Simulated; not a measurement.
Runs of the program on LaSb. Symmetry: Fm-3m, No. 225, cubic system. The conventional cell has a = 6.490 Å, b = 6.490 Å, c = 6.490 Å, α = 90.00°, β = 90.00°, γ = 90.00°. La (site symmetry m-3m) has 6 Sb at 3.25 Å as nearest neighbours. Around Sb (site symmetry m-3m) lie 6 La at 3.25 Å.

```csv
task,level,spin,cell,k mesh,cutoff (eV),smearing,gap on the mesh (eV),pressure (GPa),relaxed volume (Å³/atom)
single point,r2SCAN,"SOC, no magnetisation",as given,5 × 5 × 5,500,tetrahedron,none,2.2,-
single point,PBE,off,as given,7 × 7 × 7,420,gaussian 0.022 eV,none,1.5,-
relaxation of cell and atoms,LDA,off,relaxed,7 × 7 × 7,420,fermi-dirac 0.05 eV,none,0.0,(a)
single point,PBE,off,as given,7 × 7 × 7,420,gaussian 0.02 eV,none,1.5,-
relaxation of cell and atoms,PBE+D3(BJ),off,relaxed,7 × 7 × 7,420,fermi-dirac 0.05 eV,none,0.0,33.80
```

Alike in all rows: potentials or basis built-in PAW.

**Question.** Estimate the missing entries.

**Answer.** (a) 32.80.

Caveats: the PAW data sets come from PBE, with cores solved anew for the run's functional, which leaves a small shift of forces and pressure (some runs); the plane-wave basis is chosen anew once the cell has moved, so the energies of steps on either side of that aren't comparable (some runs); the magnetic or orbital state may not be the lowest (some runs); with tetrahedron occupations forces and stress needn't match the slope of the energy (some runs); pairwise dispersion overbinds metals, which lowers pressure and volume (some runs).

A k mesh can miss the band edges, and rows without SOC leave out spin-orbit coupling on La, Sb.

A gap of «none» marks a metal or a gap under the smearing width.

Wall times with 2 atoms in the input: PBE single point (2 runs), 3.2 to 3.4 s each on 2 threads; LDA cell relaxation, 3.8 s on 2 threads; PBE+D3(BJ) cell relaxation, 13 s on 2 threads; r2SCAN single point with spin-orbit coupling, 18 s on one thread. They ran on various AMD EPYC and Intel Xeon processors. Each time covers all that its run computed. The hosts were shared, so the times are rough. The program was a development build.
